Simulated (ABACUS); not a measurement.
A run of ABACUS 3.10.1:

INPUT

```
INPUT_PARAMETERS
suffix              ZrO2
calculation         cell-relax
basis_type          pw
pseudo_dir          ./
symmetry            1
dft_functional      GGA_X_SOGGA+GGA_C_PBE
ecutwfc             84
pseudo_rcut         10
nspin               1
nbands              16
ks_solver           dav
smearing_method     fd
smearing_sigma      0.00367493
scf_thr             1e-08
scf_nmax            100
mixing_type         broyden
mixing_beta         0.7
cal_force           1
cal_stress          1
relax_nmax          60
force_thr_ev        0.01
relax_method        cg
out_stru            1
stress_thr          0.5
kpar                4
```

Contents of STRU:

```
ATOMIC_SPECIES
Zr 91.2240 Zr_ONCV_PBE-1.2.upf
O 15.9990 O_ONCV_PBE-1.2.upf

LATTICE_CONSTANT
1.8897261246

LATTICE_VECTORS
0.0000000000 2.5450727058 2.5450727058
2.5450727058 0.0000000000 2.5450727058
2.5450727058 2.5450727058 0.0000000000

ATOMIC_POSITIONS
Cartesian

Zr
0.0
1
0.0000000000 0.0000000000 0.0000000000 1 1 1

O
0.0
2
3.8176090587 3.8176090587 3.8176090587 1 1 1
1.2725363529 1.2725363529 1.2725363529 1 1 1
```

Contents of KPT:

```
K_POINTS
0
Gamma
7 7 7 0 0 0
```

Potentials or basis: SG15 ONCV 1.2 PBE, plane waves.

The run is started by

```bash
$ OMP_NUM_THREADS=1 mpirun -np 4 abacus > log
```

Hardware: 4 MPI ranks on Intel(R) Xeon(R) 6975P-C (Granite Rapids), with other jobs on the host.

Question: Estimate the wall time of this run.

Answer: It took 9.6 s on 4 MPI ranks on Intel(R) Xeon(R) 6975P-C (Granite Rapids), with other jobs on the host, peak memory 0.36 GiB a rank. Counts: scf iterations 20, k points 20, bands 16, ion steps 3, ranks 4.
